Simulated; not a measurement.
## LuAl2Ge2 under changes of volume

One of the cells (19.828 Å³/atom); the others are scaled copies at fixed shape and fractional positions:

```xyz
5
Lattice="4.1600 0.0000 0.0000 -2.0800 3.6027 0.0000 0.0000 0.0000 6.6150" Properties=species:S:1:pos:R:3 pbc="T T T"
Lu    0.0000    0.0000    0.0000
Ge    2.0800    1.2009    4.9522
Ge    0.0000    2.4018    1.6628
Al    2.0800    1.2009    2.3715
Al    0.0000    2.4018    4.2435
```

- Program: an electronic-structure code
- Functional: PBE
- Potentials or basis: built-in PAW
- Cutoff: 420 eV (not typed: the program's choice for these potentials)
- k mesh: 7 × 7 × 4
- Occupations: fermi-dirac, width 0.05 eV
- Spin: no spin polarisation

```tsv
volume (Å³/atom)	energy over the lowest point (meV/atom)	pressure (GPa)	largest force (eV/Å)
18.638	44.23	8.5	0.250
19.035	25.99	6.3	0.193
19.431	12.94	4.3	0.141
19.828	4.58	2.5	0.095
20.224	?	?	?
20.621	0.00	-0.5	0.050
21.018	2.98	-1.8	0.045
```

Task: What does the run at 20.224 Å³/atom give?

Result: Energy over the lowest point 0.42 meV/atom; pressure 0.9 GPa; largest force 0.056 eV/Å.

Worked out: A Birch-Murnaghan fit of order 3 (a polynomial in V^(-2/3)) to the other rows has its minimum at 20.47 Å³/atom with B0 = V·E''(V) = 74 GPa and B' = 4.5 at fixed shape and positions, which overstates the stiffness. It gives 0.41 meV/atom at 20.224 Å³/atom, against the run's 0.42, and -dE/dV = 0.9 GPa, against 0.9.

Energies are extrapolated to zero smearing.

Run times: 7 timed runs behind this (PBE single point; inputs of 5 atoms) took 2.1 to 2.7 s of wall time each (median 2.1 s), on 2 threads of Intel Xeon Platinum 8581C (Emerald Rapids). Launch command: `dft run input.yaml --threads 2 --pin off --max-ram 5120MiB --backend cpu --events-out ev --progress --plain --runs-dir out`. The hosts were shared, and the program was a development build.
